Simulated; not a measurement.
YSe: the change of pressure with volume per atom

Results calculated with an electronic-structure code, not measured. Periodic Kohn-Sham DFT of a crystal at fixed atoms; pressure and stress are positive in compression; the energy is the free energy less that of spherical unpolarised free atoms; site moments are those in the method's own spheres, positive along +z.

Cell of the first row (space group Fm-3m, No. 225):
```
CELL_PARAMETERS angstrom
0.00000 2.81680 2.81680
2.81680 0.00000 2.81680
2.81680 2.81680 0.00000
ATOMIC_POSITIONS crystal
Y 0.00000 0.00000 0.00000
Se 0.50000 0.50000 0.50000
```

Settings of every row: method frozen-core PAW; functional PBE; relativity scalar; k mesh 7x7x7; filling fermi-dirac; smearing width 0.03 eV; wave cutoff 420 eV; paw set soft_2.

Atom start moment: 0 on all atoms.

| row | volume per atom (Å³) | pressure (GPa) |
| --- | --- | --- |
| 1 | 22.35 | 6.632 |
| 2 | 23.051 | 3.555 |
| 3 | 23.764 | 0.887 |
| 4 | 24.477 | ? |
| 5 | 25.189 | -3.323 |

Question: what pressure should row 4 give?

Worked fit of pressure. Take u = (V_r/V)^(2/3) − 1 with V_r = 23.407 Å³ an atom, which is twice the finite (Eulerian) strain; such expansions in the strain, on which the Birch-Murnaghan equation of state is built, carry the rest volume and the bulk modulus. The shown rows have u = 0.03129, 0.01027, -0.01004, -0.04774. Least squares give pressure = 2.1705 + 131.658 × u + 347.72 × u² GPa; a straight line predicts inner rows, each left out in turn, worse (root mean square 0.34 against 0.0086 GPa). The rows lie off it by 0.001, -0.004, 0.003, -0.001. The pressure vanishes at u = -0.0173, or V = 24.03 Å³ an atom, and there the bulk modulus at fixed shape and fractions is B = −V dP/dV = (2/3)(1 + u) dP/du = 78.4 GPa. The withheld row has u = -0.02936, so the fit gives 2.1705 + 131.658 × (-0.02936) + 347.72 × (-0.02936)² = -1.395 GPa.

The calculation gave -1.387 GPa. The fit lies 0.008 GPa (0.08 % of the column's range) below it; its largest miss of a shown row is 0.004 GPa.

Run times: 5 timed runs behind this (inputs of 2 atoms) took 2.5 to 14 s of wall time each (median 2.6 s), on one thread (processor not recorded). The program was a development build.
